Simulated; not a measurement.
Independent-particle absorption of BiBrO (P4/nmm, a = 3.926 Å, b = 3.926 Å, c = 8.526 Å, α = 90.00°, β = 90.00°, γ = 90.00°), no local fields or excitons, 0.1 eV broadening. Level of theory: DFT r2SCAN, scalar-relativistic, plane waves, PAW.

Settings: cutoff 500 eV, Γ-centred mesh 6×6×4 on the computed 6-atom cell, Gaussian smearing of 0.02 eV; no spin polarisation. The spectrum is summed on a 9×9×6 mesh.

```xyz
6
Lattice="3.9257 0.0000 0.0000 0.0000 3.9257 0.0000 0.0000 0.0000 8.5261" Properties=species:S:1:pos:R:3 pbc="T T T"
Bi    0.0000    1.9629    1.2468
Bi    1.9629    0.0000    7.2793
Br    0.0000    1.9629    5.6978
Br    1.9629    0.0000    2.8283
O     0.0000    0.0000    0.0000
O     1.9629    1.9629    0.0000
```

```
photon energy (eV)  ε2,xx
               0.0   0.00
               0.4   0.00
               0.8   0.00
               1.2   0.00
               1.6   0.00
               2.0   0.00
               2.4   0.00
               2.8   0.00
               3.2   0.03
               3.6   0.78
               4.0   5.75
               4.4   6.79
               4.8  12.32
               5.2  15.53
               5.6  13.85
               6.0  10.47
               6.4   8.72
               6.8   6.58
               7.2   4.68
               7.6   3.70
               8.0   2.69
               8.4   2.04
               8.8   1.89
               9.2   1.56
               9.6   2.30
              10.0   3.09
              10.4   3.63
              10.8   3.12
              11.2   2.00
              11.6   1.49
              12.0   2.03
              12.4   2.07
              12.8   2.08
              13.2   1.92
              13.6   1.74
              14.0   1.96
```

The strongest peak lies near 5.2 eV. ε∞ (xx, yy, zz) = 6.4, 6.4, 5.3.

Cost: 1 run of about 6.4 core-minutes, on Arm Neoverse V1 (shared hosts).